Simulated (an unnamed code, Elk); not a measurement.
**Core levels of ZrH**

```
Zr H
1.0
     3.24279    0.00000    0.00000
     0.00000    3.24279    0.00000
     0.00000    0.00000    4.94800
Zr H
2 2
Direct
  0.00000 0.50000 0.00000
  0.50000 0.00000 0.50000
  0.00000 0.00000 0.75000
  0.00000 0.00000 0.25000
```

Atoms are numbered in the order listed.

The cell is COD entry 1540981, as deposited and not checked against the literature; nothing was relaxed.

Level of theory: DFT, PBE, all-electron APW+lo, Dirac cores, scalar-relativistic bands (Elk 11.2.3 with local patches).

Numerical set-up: a Γ-centred 7×7×5 k mesh, Fermi–Dirac smearing of 0.0272 eV, R·Kmax = 8 on the mean sphere radius, lmax = 10, no spin polarisation; the unnamed code's LAPW agrees with Elk's plain run of this crystal in finding no gap (where the two part, Elk's levels and gaps are left out).

Levels are Kohn–Sham eigenvalues in eV below the Fermi level. Cores are solved by the Dirac equation on point nuclei, without Breit or QED terms; the bands are scalar-relativistic. These are initial-state values: measured binding energies are usually larger (except deep s levels of the heaviest atoms), while splittings and shifts carry over better.

Zr1 (sphere radius 2.29 bohr, 37.18 e inside): 1s 17811.8, 2s 2462.7, 2p1/2 2253.9, 2p3/2 2168.0, 3s 398.92, 3p1/2 321.17, 3p3/2 307.50, 3d3/2 170.47, 3d5/2 167.97

**Question.** What are the spin–orbit splittings of the core shells of Zr1?

**Answer.** 2p 85.9 eV, 3p 13.7 eV, 3d 2.5 eV.

Wall time of the runs with 4 atoms in the input: unnamed code, 50 s on one thread of Arm Neoverse V1. Some hosts were shared with other jobs. The unnamed code was a development build.
